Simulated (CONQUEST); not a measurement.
# SrC2 (I4/mmm) in CONQUEST: reference runs

How does SrC2 come out in PBEsol? The cell is run as given and disturbed.

Program: CONQUEST 1.3. These are calculated values, not measurements. Logs are shortened: lines on timing, memory, paths and dates and some standing lists are left out, and cuts for length are marked.

## Step 1: The structure

The structure is tetragonal, space group I4/mmm (No. 139). The conventional cell has a = 4.114 Å, b = 4.114 Å, c = 6.766 Å, α = 90.00°, β = 90.00°, γ = 90.00°. Around Sr (site symmetry 4/mmm) lie 10 C at 2.79 to 2.97 Å. C (site symmetry 4mm) has 1 C at 1.19 Å as nearest neighbours.

## Step 2: Single point, PBEsol

Conquest_input

```
IO.Title SrC2
IO.Coordinates coords.dat
IO.FractionalAtomicCoords T
IO.Iprint 2
IO.Iprint_init 1
General.NumberOfSpecies 2
General.PseudopotentialType hamann
AtomMove.TypeOfRun static
AtomMove.FullStress T
Grid.GridCutoff 120
DM.SolutionMethod diagon
Diag.MPMesh T
Diag.GammaCentred T
Diag.MPMeshX 7
Diag.MPMeshY 7
Diag.MPMeshZ 4
Diag.kT 0.00183747
minE.SCTolerance 1e-6
SC.MaxIters 100
IO.AtomChargeOutput T
IO.DumpChargeDensity T
IO.DumpESPot T
%block ChemicalSpeciesLabel
1 87.620 Sr
2 12.010 C
%endblock
```

coords.dat

```
    7.7749001945     0.0000000000     0.0000000000
    0.0000000000     7.7749001945     0.0000000000
    0.0000000000     0.0000000000    12.7858869592
6
  0.0000000000   0.0000000000   0.0000000000 1 T T T
  0.5000000000   0.5000000000   0.5000000000 1 T T T
  0.0000000000   0.0000000000   0.5880000000 2 T T T
  0.5000000000   0.5000000000   0.0880000000 2 T T T
  0.0000000000   0.0000000000   0.4120000000 2 T T T
  0.5000000000   0.5000000000   0.9120000000 2 T T T
```

Potentials or basis: PseudoDojo NC PBEsol, DZP, grid cutoff 120 Ha.

Command:

```sh
OMP_NUM_THREADS=1 Conquest
```

Output:

```text
Simulation cell dimensions:     7.7749 a0 x     7.7749 a0 x    12.7859 a0

      Atomic coordinates (a0)
         Atom         X         Y         Z  Species
            1    0.0000    0.0000    0.0000        1
            2    3.8875    3.8875    6.3929        1
            3    0.0000    0.0000    7.5181        2
            4    3.8875    3.8875    1.1252        2
            5    0.0000    0.0000    5.2678        2
            6    3.8875    3.8875   11.6607        2

         Monkhorst-Pack mesh:   7 x   7 x   4 gamma-centred
        This calculation includes non-local pseudopotentials,
         with a maximum core radius of     10.09830799

    Job title: SrC2
    Job to be run: static calculation

[... 5 lines left out ...]
      Using Fermi-Dirac smearing

    Integration grid size:     40 x   40 x   64

    Integration grid spacing:  0.194 a0 x 0.194 a0 x 0.200 a0

    Number of species:  2
    --------------------------------------------------------
    |   #  mass (au)  Charge (e)  SF Rad (a0)  NSF  Label  |
    --------------------------------------------------------
    |   1     87.620      10.000       10.389   14  Sr     |
    |   2     12.010       4.000        6.593   13  C      |
    --------------------------------------------------------
          SCF tolerance:                 0.00000100
          SCF iterations:               100

    LibXC version:  6. 2. 2
    Using the GGA functional Perdew, Burke & Ernzerhof SOL
    Using the GGA functional Perdew, Burke & Ernzerhof SOL

           radial cut-off to be used is taken to be max PAO cut-off radius for this species:   10.098308

           greatest ang. mom. for making density from PAOs:  2

           radial cut-off to be used is taken to be max PAO cut-off radius for this species:    6.247137

           greatest ang. mom. for making density from PAOs:  2
    Minimum blocs/proc is     1600. Maximum blocs/proc is     1600
    set_atom_dens: In set_atomic_density, electrons :      36.000000000000
 matrix_size & matrix_size_padH =           80          80

    Screened ion int: energy:     -61.930533382336 Ha

    new_SC_potl: Starting.  Tolerance:  0.10000E-05

    PulayMixSC: Starting Pulay mixing, A_up =  0.500 A_dn =  0.500
    PulayMixSC: Spin non-polarised calculation.
          Harris-Foulkes Energy            :       -92.543908247316466 Ha
          (TS=0 as O(N) or entropic contribution is negligible)
          DFT Total Energy                 :       -92.081058904912069 Ha
          Total number of electrons        :        36.000000000001478
    PulayMixSC: Pulay iteration     1 residual:              0.79511E-02
          Harris-Foulkes Energy            :       -92.333096644783637 Ha
          (TS=0 as O(N) or entropic contribution is negligible)
          DFT Total Energy                 :       -92.318119051398028 Ha
          Total number of electrons        :        36.000031404589706
    PulayMixSC: Pulay iteration     2 residual:              0.25352E-02
          Harris-Foulkes Energy            :       -92.326322455547768 Ha
          (TS=0 as O(N) or entropic contribution is negligible)
          DFT Total Energy                 :       -92.325333571475440 Ha
          Total number of electrons        :        36.000052875223396
    PulayMixSC: Pulay iteration     3 residual:              0.11042E-02
          Harris-Foulkes Energy            :       -92.325648998563324 Ha
          (TS=0 as O(N) or entropic contribution is negligible)
          DFT Total Energy                 :       -92.325544698304753 Ha
          Total number of electrons        :        36.000074388600538
    PulayMixSC: Pulay iteration     4 residual:              0.13674E-03
          Harris-Foulkes Energy            :       -92.325613706359576 Ha
          (TS=0 as O(N) or entropic contribution is negligible)
          DFT Total Energy                 :       -92.325595910688321 Ha
          Total number of electrons        :        36.000075368989989
    PulayMixSC: Pulay iteration     5 residual:              0.42164E-04
          Harris-Foulkes Energy            :       -92.325606830498458 Ha
          (TS=0 as O(N) or entropic contribution is negligible)
          DFT Total Energy                 :       -92.325606813968022 Ha
          Total number of electrons        :        36.000075721161444
    PulayMixSC: Pulay iteration     6 residual:              0.50031E-05
          Harris-Foulkes Energy            :       -92.325606849078952 Ha
          (TS=0 as O(N) or entropic contribution is negligible)
          DFT Total Energy                 :       -92.325606846859245 Ha
          Total number of electrons        :        36.000075852465507
    PulayMixSC: Pulay iteration     7 residual:              0.61870E-06
    PulayMixSC: Reached SCF tolerance of  0.61870E-06 after      7 iterations
      | Number of electrons      =        36.000076
      |* band energy as 2Tr[K.H] =       -25.483983279391197 Ha
      |  screened ion-ion energy =       -61.930533382335874 Ha
      |  Ha correction           =        -1.420392086406329 Ha
      |  XC correction           =        -3.490678559123983 Ha
      |* Harris-Foulkes energy   =       -92.325606849078952 Ha
      |* DFT total energy        =       -92.325606846859245 Ha
      |  estimated accuracy      =        -0.000000002219707 Ha

    force: Forces on atoms (Ha/a0)
    force:  Atom   X              Y              Z
    force:     1   0.0000000000   0.0000000000   0.0000000000
    force:     2   0.0000000000  -0.0000000000  -0.0000000000
    force:     3  -0.0000000000   0.0000000000   0.1891261674
    force:     4   0.0000000000   0.0000000000   0.1891261674
    force:     5   0.0000000000   0.0000000000  -0.1891261674
    force:     6   0.0000000000   0.0000000000  -0.1891261674

    force: Maximum force :        0.18912617(Ha/a0) on atom         4 in z direction
    force: Force Residual:        0.15442087 Ha/a0
    force: Total stress:          1.98825816     0.00000000     0.00000000 GPa
                             0.00000000     1.98825816     0.00000000
                             0.00000000     0.00000000   -29.88941777
    force: Average pressure:      8.63763381 GPa

    force: Finished force
    get_E_and_F: Change in energy during last step of electronic optimisation: -0.18580E-07

    BIBLIOGRAPHY: Please consider citing the following references in the conquest.bib file

    CONQUEST:         Bowler2002pt, Miyazaki2004, Nakata2020
    Basis:            Bowler2019
    DM:               Bowler:2006xr
    Pseudopotentials: Hamann2013, Bowler2019
    XC references from LibXC:
```

It took 2.8 min on 1 thread of Intel Xeon Platinum 8259CL at 2.50GHz (Skylake/Cascade Lake), shared host; peak memory 1 GiB.

Results:

| Property | Result |
| --- | --- |
| Free energy | -2512.3077 eV |
| Pressure | 8.6 GPa |
| Largest force | 9.725 eV/Å |
| Band gap on the k mesh | 1.83 eV |
| Mulliken charges | Sr +0.90; C -0.45 e |

Forces in eV/Å, atoms in the order of the input:
```
Sr   0.000  0.000  0.000
Sr   0.000  0.000  0.000
C    0.000  0.000  9.725
C    0.000  0.000  9.725
C    0.000  0.000 -9.725
C    0.000  0.000 -9.725
```

Stress tensor (GPa, compression positive):
```
-1.99  0.00  0.00
 0.00 -1.99  0.00
 0.00  0.00 29.89
```

Caveat: Mulliken charges move with the basis; the box holds several primitive cells, so bands are folded and the points are those of the box's own zone; an odd mesh through Γ misses points on the zone boundary, where band edges often lie; the basis of atomic orbitals isn't converged, which shifts pressures, moduli and gaps; forces of over 1 eV/Å show positions far from the minimum, so gaps and moduli don't describe the material at rest.

## Step 3: Single point, PBEsol (atoms moved at random, drawn with an rms of 0.05 Å)

Edit Conquest_input of step 2 so:

```diff
@@ -20,4 +20,2 @@
 IO.AtomChargeOutput T
-IO.DumpChargeDensity T
-IO.DumpESPot T
 %block ChemicalSpeciesLabel
```

coords.dat

```
    7.7749001945     0.0000000000     0.0000000000
    0.0000000000     7.7749001945     0.0000000000
    0.0000000000     0.0000000000    12.7858869592
6
  0.4947790000   0.5036430000   0.4968030000 1 T T T
  0.9947790000   0.0036430000   0.9968030000 1 T T T
  0.0054915000   0.0109425000   0.5891245000 2 T T T
  0.5054915000   0.5109425000   0.0891245000 2 T T T
  0.0075360000   0.0110450000   0.4155130000 2 T T T
  0.5075360000   0.5110450000   0.9155130000 2 T T T
```

Potentials or basis: PseudoDojo NC PBEsol, DZP, grid cutoff 120 Ha.

Command:

```sh
OMP_NUM_THREADS=1 Conquest
```

Run time: 3.4 min. Hardware: 1 thread of Intel Xeon Platinum 8259CL at 2.50GHz (Skylake/Cascade Lake), shared host; peak memory 1 GiB.

It converged, with:

```yaml
Free_energy: -2511.9459 eV
Pressure: 10.9 GPa
Largest_force: 12.036 eV/Å
Band_gap_on_the_k_mesh: 1.89 eV
Mulliken_charges: Sr +0.90; C -0.44, -0.46 e
```

Forces on the atoms (eV/Å):
```
Sr    0.117   0.071   0.123
Sr    0.117   0.071   0.123
C    -0.131  -0.039  11.891
C    -0.131  -0.039  11.891
C     0.016  -0.034 -12.036
C     0.016  -0.034 -12.036
```

Stress tensor (GPa, compression positive):
```
-1.99  0.09 -0.35
 0.09 -1.99 -0.04
-0.35 -0.04 36.65
```

Levels at points of the mesh, in eV from the valence-band top:
| k point | band 16 | band 17 | band 18 | band 19 | band 20 | band 21 |
| --- | --- | --- | --- | --- | --- | --- |
| (0.00, 0.00, 0.00) | -1.16 | -1.15 | -0.01 | 3.25 | 3.81 | 3.81 |
| (0.00, 0.00, 0.50) | -1.36 | -0.26 | -0.26 | 3.77 | 3.77 | 5.31 |

Caveat: Mulliken charges move with the basis; the box holds several primitive cells, so bands are folded and the points are those of the box's own zone; an odd mesh through Γ misses points on the zone boundary, where band edges often lie; the basis of atomic orbitals isn't converged, which shifts pressures, moduli and gaps.
